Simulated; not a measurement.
# Cu$_{2}$SO$_{5}$, a database entry at a rescaled volume

```
Cu S O
1.0
     4.75496    3.20668    0.00000
     4.75496   -3.20668    0.00000
     4.14744    0.00000   -6.55047
Cu S O
4 2 10
Direct
  0.50000 0.00000 0.00000
  0.00000 0.50000 0.00000
  0.07210 0.07210 0.78180
  0.92790 0.92790 0.21820
  0.60240 0.60240 0.68430
  0.39760 0.39760 0.31570
  0.70380 0.70380 0.77680
  0.29620 0.29620 0.22320
  0.29470 0.29470 0.54070
  0.70530 0.70530 0.45930
  0.15140 0.15140 0.97830
  0.84860 0.84860 0.02170
  0.68220 0.30100 0.75020
  0.69900 0.31780 0.24980
  0.31780 0.69900 0.24980
  0.30100 0.68220 0.75020
```

The numbers come from plane-wave PAW DFT: r2SCAN, no spin polarisation, 500 eV, 5×5×4 Γ-centred k points, fermi-dirac occupations (width 0.1 eV). Nothing was relaxed.

- Forces: The largest is on O8 (and as large on other atoms): 0.87 eV/Å, components (0.84, 0.00, -0.25). It makes 8° with the line to a nearest neighbour, S6 at 1.48 Å, pointing towards it.
- At the Fermi level: It is a metal on this mesh, though the bands barely overlap, with about 7.9 states/eV a cell as the mean within 0.25 eV of the Fermi level, mostly Cu d (57 %) and O p (37 %).
- Stress: The pressure is -5.7 GPa (compression positive), so with the atoms held at these fractions the cell would first shrink; the forces are large, so a full relaxation may end otherwise. The principal stresses -6.7, -5.5, -4.8 GPa differ, so its shape would change too.
- Formation energy: -1.01 eV an atom against the elements' usual phases (free molecules for gases, crystals otherwise, with no correction for O₂ or N₂), so it is bound against them; other compounds may still compete. Relaxing would lower it.

Origin: a database entry at a rescaled volume. Caveats: many states at the Fermi level without spin polarisation, so a magnetic state may lie lower.

Timing: the run behind this (16 atoms in its input) took 55 s on one thread (processor not recorded). Launch command: `dft run input.yaml --threads 1 --pin off --max-ram 2560MiB --backend cpu --events-out ev --progress --plain --runs-dir out`. The program was a development build.
